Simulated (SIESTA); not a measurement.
Mg4Cd3 in SIESTA: the effect of functional

Mg4Cd3, a slab with vacuum:

```
Mg Cd
1.0
     3.31429    0.00000    0.00000
     0.00000    3.31429    0.00000
     0.00000    0.00000   26.50662
Mg Cd
4 3
Direct
  0.50000 0.50000 0.28295
  0.50000 0.50000 0.42765
  0.50000 0.50000 0.57235
  0.50000 0.50000 0.71705
  0.00000 0.00000 0.35530
  0.00000 0.00000 0.50000
  0.00000 0.00000 0.64470
```

Alike in all runs:

* Program: SIESTA 5.4.2
* Task: band structure
* Potentials or basis: PseudoDojo 0.4 standard (PBE files)
* Basis: DZP (energy shift 0.003 Ry; two zetas on semicore shells)
* Grid cutoff: 800 Ry
* Energy shift: 0.003 Ry
* k mesh: 8 × 8 × 1
* Occupations: fermi-dirac, width 0.05 eV
* Spin: no spin polarisation

| functional | largest force (eV/Å) | work function (eV) |
| --- | --- | --- |
| PBE | 0.18 | 3.46 |
| vdW-DF | ? | ? |
| vdW-DF2 | 0.35 | 3.48 |
| optB88-vdW | 0.12 | 3.51 |
| vdW-DF-C09 | 0.09 | 3.52 |
| vdW-DF-cx | 0.12 | 3.52 |
| VV10 | 0.19 | 3.47 |

What does the run with functional vdW-DF give?

Largest force 0.32 eV/Å; work function 3.50 eV.

Caveats: the potentials were made for another functional, which shifts forces and pressure (some runs); the non-local part is tabulated coarsely and may be off by about a percent (some runs).

Wall time of the runs with 7 atoms in the input: PBE band structure, 96 s; optB88-vdW band structure, 4.3 min; vdW-DF band structure, 4.5 min; vdW-DF-C09 band structure, 4.5 min; VV10 band structure, 4.6 min; vdW-DF2 band structure, 4.9 min; vdW-DF-cx band structure, 5.1 min. They ran on one thread of Arm Neoverse V2. This isn't a like-for-like benchmark. The hosts were shared with other jobs, which can slow a run.
